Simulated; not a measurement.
SCF settings and convergence: ZnO

ZnO is taken as a measured crystal structure (space group P6_3mc), 4 atoms in the cell. Source: COD entry 9004180, which need not be the ambient phase.

```
CELL_PARAMETERS angstrom
3.24940 0.00000 0.00000
-1.62470 2.81406 0.00000
0.00000 0.00000 5.20380
ATOMIC_POSITIONS crystal
Zn 0.33333 0.66667 0.00000
Zn 0.66667 0.33333 0.50000
O 0.33333 0.66667 0.38300
O 0.66667 0.33333 0.88300
```

Numbers behind element symbols give the atom's place in this list.

Level of theory: DFT, PBE, PAW, plane waves, scalar-relativistic.

* Plane-wave cutoff: 420 eV
* k-point mesh: 7×7×4 (Γ-centred)
* Occupations: Fermi–Dirac smearing, 0.05 eV
* Spin: off

The starting density is a sum of atomic densities corrected by a trained network, so it is already close to self-consistency.

Gaps of semilocal functionals run low against measured ones.

Command:
```sh
dft run input.yaml --threads 2 --pin off --max-ram 5120MiB --backend cpu --events-out ev --progress --plain --runs-dir out
```

Machine: 2 threads of Intel(R) Xeon(R) Platinum 8259CL CPU @ 2.50GHz (Skylake/Cascade Lake), with other jobs on the host.

One run per row. The search for lower states is off throughout, and rows that name a mixer don't switch to direct minimisation unless they say so. “A, then B” is a new run with the settings A changed by B. Counts include iterations that the program adds to test a close or to solve more bands, and some failed runs stop two short of their limit.

| settings | iteration limit | outcome | wall time (s) | result against the default run |
| --- | --- | --- | --- | --- |
| default SCF settings | default | converged in 6 iterations | 5.5 | reference |
| Broyden, β 0.1, history 8, no preconditioner | 60 | converged in 8 iterations | 1.6 | the same free energy |
| 1 band beyond the filled ones | 60 | converged in 6 iterations | 1.6 | the same free energy |
| Anderson, β 0.5, backtracking line search | 60 | converged in 6 iterations | 8.5 | the same free energy |
| Anderson, β 1.0, history 4, no preconditioner | 60 | converged in 6 iterations | 1.3 | the same free energy |
| cold smearing, width 0.8 eV | 60 | converged in 14 iterations | 2.7 | free energy unchanged, zero-width estimate unchanged, the program narrowed the width to 0.12 eV on its way |
| Fermi–Dirac width 0.003 eV, no switch to direct minimisation | 60 | converged in 6 iterations | 1.3 | free energy unchanged, zero-width estimate unchanged |
| Broyden, β 1.0, history 2, no preconditioner | 60 | converged in 7 iterations | 1.8 | the same free energy |
| one k-point (Gamma), no switch to direct minimisation | 60 | converged in 14 iterations | 0.64 | free energy shifted by +2629 meV/atom, forces change by up to 2.015 eV/Å, pressure 36.2 GPa against 4.9 |
| cutoff 520 eV | default | converged in 7 iterations | 2.3 | free energy shifted by -5.0 meV/atom, forces change by up to 0.001 eV/Å |
| tetrahedron occupations | 60 | converged in 6 iterations | 1.2 | free energy unchanged, zero-width estimate unchanged |

With the default settings (MSR1 mixing, preconditioner Resta) the run converges, with a gap of 0.80 eV on the k-mesh. At the default threshold and band count the same state takes 6 iterations at best (“default SCF settings”) and 8 at worst (“Broyden, β 0.1, history 8, no preconditioner”). All runs converged.
